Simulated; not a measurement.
The system is CsFe2As2.

```xyz
5
Lattice="-1.8358 1.8358 8.0064 1.8358 -1.8358 8.0064 1.8358 1.8358 -8.0064" Properties=species:S:1:pos:R:3 pbc="T T T"
Cs    0.0000    0.0000    0.0000
As    0.0000    0.0000    5.5143
As    0.0000    0.0000   10.4986
Fe    1.8358    0.0000    4.0032
Fe    0.0000    1.8358    4.0032
```

The cell is a database's computed one.

Base run:

* Program: an electronic-structure code
* Functional: PBEsol
* Potentials or basis: built-in PAW
* Cutoff: 420 eV (not typed: the program's choice for these potentials)
* k mesh: 10 × 10 × 10
* Occupations: fermi-dirac, width 0.05 eV
* Spin: no spin polarisation

Its results: band gap on the k mesh none (metal or under the smearing width); pressure -5.4 GPa; largest force 1.434 eV/Å.

Q: The run is repeated on the same cell with these changes: spin from no spin polarisation to collinear spin, ferrimagnetic start. What comes out?

A: Band gap on the k mesh none (metal or under the smearing width); pressure -4.3 GPa; net moment 1.98 μB per cell; site moments Cs -0.01; As -0.08; Fe +1.14 μB; largest force 0.941 eV/Å.

Caveats: the PAW data sets come from PBE, with cores solved anew for the run's functional, which leaves a small shift of forces and pressure; forces of over 1 eV/Å show positions far from the minimum, so gaps and moduli don't describe the material at rest (some runs); the starting moments weren't kept (some runs).

Timing: of two timed runs behind this (PBEsol single point; inputs of 5 atoms), the shorter took 14 s of wall time and the longer 1.7 min, on 2 threads of Arm Neoverse V2. Launch command: `dft run input.yaml --threads 2 --pin off --max-ram 5632MiB --backend cpu --events-out ev --progress --plain --runs-dir out`. The hosts were shared, and the program was a development build.
